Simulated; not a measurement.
Input of a run:

File input.yaml:

```yaml
crystal:
  lattice:
    - [0.0, 2.732, 2.732]
    - [2.732, 0.0, 2.732]
    - [2.732, 2.732, 0.0]
  atoms:
    - { symbol: As, position: [0.5, 0.5, 0.5] }
    - { symbol: Sc, position: [0.0, 0.0, 0.0] }
hamiltonian:
  xc: lda
  pseudopotentials: { kind: paw }
kpoints:
  mp_grid: { grid: [6, 6, 6] }
scf:
  occupations: { method: fermi_dirac, width: 0.05 }
phonons:
  method: dfpt
  qmesh: [2, 2, 2]
  temperatures: { t_max: 1000, t_step: 100 }
  qpath:
    path:
      - [[0.0, 0.0, 0.0], [0.5, 0.0, 0.5], [0.5, 0.25, 0.75], [0.375, 0.375, 0.75], [0.0, 0.0, 0.0], [0.5, 0.5, 0.5], [0.625, 0.25, 0.625], [0.5, 0.25, 0.75], [0.5, 0.5, 0.5], [0.375, 0.375, 0.75]]
      - [[0.625, 0.25, 0.625], [0.5, 0.0, 0.5]]
    npoints: 8
```

Potentials or basis: built-in PAW.

Run with:

```bash
$ dft run input.yaml --threads 2 --pin off --max-ram 5632MiB --backend cpu --events-out ev --progress --plain --runs-dir out
```

Q: What does it give for the highest phonon frequency?

A: 267 cm⁻¹.

Q: What does it give for the band gap on the k mesh?

A: None (metal or under the smearing width).

Phonon frequencies in cm⁻¹ (negative: imaginary):
| q point | frequencies |
| --- | --- |
| (0.000, 0.000, 0.000) | 0 0 0 228 228 228 |
| (0.000, 0.000, -0.500) | 158 158 172 172 195 267 |
| (0.000, -0.500, -0.500) | 110 110 130 187 187 225 |

Caveat: the q mesh is small, so phonon branches between its points and thermal values are rough.

Run time: the LDA phonon run behind this took 15 s of wall time on 2 threads of Intel Xeon Platinum 8259CL (Skylake/Cascade Lake), with a peak memory of 0.52 GiB. The host was shared, so the time is rough. The program was a development build.
